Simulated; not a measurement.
Crystal: LiMnAs.

```
As Mn Li
1.0
     4.26300    0.00000    0.00000
     0.00000    4.26300    0.00000
     0.00000    0.00000    6.17900
As Mn Li
2 2 2
Direct
  0.50000 0.00000 0.24200
  0.00000 0.50000 0.75800
  0.50000 0.50000 0.00000
  0.00000 0.00000 0.00000
  0.50000 0.50000 0.50000
  0.00000 0.00000 0.50000
```

```yaml
Program: an electronic-structure code
Task: relaxation of cell and atoms
Functional: PBE
Potentials_or_basis: built-in PAW
Cutoff: "420 eV (not typed: the program's choice for these potentials)"
k_mesh: 5 × 5 × 4
Occupations: fermi-dirac, width 0.05 eV
Spin: collinear spin, antiferromagnetic start
Starting_moments: "[0.0, 0.0, 4.0, -4.0, 0.0, 0.0] μB"
```

At the start: volume 18.72 Å³/atom.

Problem. Where does the relaxation end?

Solution. It ends after 5 steps and the volume is 17.53 Å³/atom (-6.3 %); space group P4/nmm (No. 129, to 0.05 Å); moment 0.00 μB per cell.

The path:
| step | energy change (eV) | largest force (eV/Å) | volume (Å³) |
| --- | --- | --- | --- |
| 1 | 0.0000 | 0.5714 | 112.29 |
| 2 | -0.1099 | 0.0852 | 106.58 |
| 3 | -0.1137 | 0.0023 | 104.92 |
| 4 | -0.1137 | 0.0023 | 105.19 |
| 5 | -0.1125 | 0.0022 | 105.19 |

Final structure:
```xyz
6
Lattice="4.1445 0.0000 0.0000 0.0000 4.1445 0.0000 0.0000 0.0000 6.1237" Properties=species:S:1:pos:R:3 pbc="T T T"
As    2.0723    0.0000    1.4344
As    0.0000    2.0723    4.6893
Mn    2.0723    2.0723    0.0000
Mn    0.0000    0.0000    0.0000
Li    2.0723    2.0723    3.0618
Li    0.0000    0.0000    3.0618
```

Caveat: the plane-wave basis is chosen anew once the cell has moved, so the energies of steps on either side of that aren't comparable.

Cost: the PBE cell relaxation behind this (6 atoms in its input) took 59 s of wall time on 2 threads of Arm Neoverse V2, with a peak memory of 0.47 GiB. Command: `dft run input.yaml --threads 2 --pin off --max-ram 5632MiB --backend cpu --events-out ev --progress --plain --runs-dir out`. The host was shared with other jobs. The program was a development build.
